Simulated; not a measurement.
## Spin spirals in MnCo (Pm-3m)

```xyz
2
Lattice="2.8536 0.0000 0.0000 0.0000 2.8536 0.0000 0.0000 0.0000 2.8536" Properties=species:S:1:pos:R:3 pbc="T T T"
Mn    0.0000    0.0000    0.0000
Co    1.4268    1.4268    1.4268
```

The geometry is a structure from the Materials Project, held fixed and not relaxed.

Settings: PBE, 12×12×12 k mesh, Fermi–Dirac smearing of 0.1 eV. PAW means the program on its default frozen-core files; LAPW is all-electron LAPW. Site moments are integrated in spheres about the atoms, whose radii differ between the methods. Start moments of the first PAW run (μB): Mn1 2.8, Co2 1.3.

Flat spirals without spin–orbit coupling: moments start in the xy plane and turn about z by q·R from cell to cell, and their directions inside a cell are free. q runs from Γ to M = (0.500, 0.500, 0.000) in reciprocal cell vectors. Energies count from each method's run at q = 0. Each q is a vector of the k mesh, and the mesh is shifted by q/2 where needed, so that both spin components are sampled on the same points as at q = 0. In the program a GGA is taken by the program's default for non-collinear spins.

```tsv
fraction of Γ–M	q (1/Å)	ΔF PAW (meV/cell)	ΔF LAPW (meV/cell)	largest moment, PAW (μB)
0.000	0.000	0.0	0.0	2.76
0.167	0.259	+23.4	–	2.75
0.333	0.519	+76.5	–	2.77
0.500	0.778	+141.5	–	2.81
0.667	1.038	+210.8	–	2.86
0.833	1.297	+248.9	+255.1	2.93
1.000	1.557	+250.8	+257.2	2.96
```

q = 0 is the lowest point of the line, so the state at q = 0 is stable against these spirals.

**Question.** The line ends at half a reciprocal vector. Fit ΔF(f) = A₁(1 − cos πf) + A₂(1 − cos 2πf) to the PAW points, leaving out f = 0.333. What does it give?

**Answer.** A₁ = +128.3 and A₂ = +9.2 meV/cell, with a worst miss of 5.7 meV. At f = 0.333 the fit gives +77.8 meV against the computed +76.5. In a Heisenberg model A₁ and A₂ sum the couplings to the first and second lattice planes normal to q.

The runs typed with the search for lower states off end where their start leads. These are results for the start and cell typed. The real compound can order otherwise, in a larger cell, or not at all, since semilocal functionals without spin fluctuations often overstate magnetism; near a collapse of the moment, mesh and smearing move it by tens of per cent.

Cost: 10 timed runs behind this (inputs of 2 atoms) needed 25 s to 13 min of wall time each (median 1.9 min), on 2 threads of Arm Neoverse V1. Launch command: `dft run input.yaml --threads 2 --pin off --max-ram 5120MiB --backend cpu --events-out ev --progress --plain --runs-dir out`. The hosts were shared, so the times are rough. The program was a development build.
